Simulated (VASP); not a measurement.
Crystal: LuSe.

```
Lu Se
1.0
     0.00000    2.78800    2.78800
     2.78800    0.00000    2.78800
     2.78800    2.78800    0.00000
Lu Se
1 1
Direct
  0.00000 0.00000 0.00000
  0.50000 0.50000 0.50000
```

| Quantity | Value |
| --- | --- |
| Program | VASP 6.6.1 |
| Task | single point |
| Functional | PBE |
| Potentials or basis | VASP PAW PBE potentials, release 64 (Lu, Se) |
| Cutoff | 520 eV |
| k mesh | 8 × 8 × 8 |
| Occupations | fermi-dirac, width 0.05 eV |
| Spin | no spin polarisation |

On this cell: pressure 3.5 GPa; largest force zero by symmetry; band gap on the k mesh none (metal or under the smearing width).

The same run follows on a disturbed copy (atoms moved at random, drawn with an rms of 0.05 Å):

```
CELL_PARAMETERS angstrom
0.00000 2.78800 2.78800
2.78800 0.00000 2.78800
2.78800 2.78800 0.00000
ATOMIC_POSITIONS crystal
Lu 0.01550 0.00010 0.98664
Se 0.49845 0.50782 0.50102
```

Problem. What changes?

Solution. The energy (extrapolated to zero smearing) moves by +8.5 meV/atom; pressure 3.7 GPa; largest force 0.506 eV/Å; band gap on the k mesh none (metal or under the smearing width).

Forces on the atoms (eV/Å):
```
Lu   0.465 -0.055 -0.194
Se  -0.465  0.055  0.194
```

Stress tensor (GPa, compression positive):
```
 4.06  0.01  0.05
 0.01  3.49 -0.01
 0.05 -0.01  3.59
```

Of two timed runs behind this (PBE single point; inputs of 2 atoms), the shorter took 32 s of wall time and the longer 4.1 min, on one MPI rank of Intel Xeon Platinum 8488C (Sapphire Rapids). Launch command: `mpirun -np 1 vasp_std > vasp.out`. The hosts were shared with other jobs.
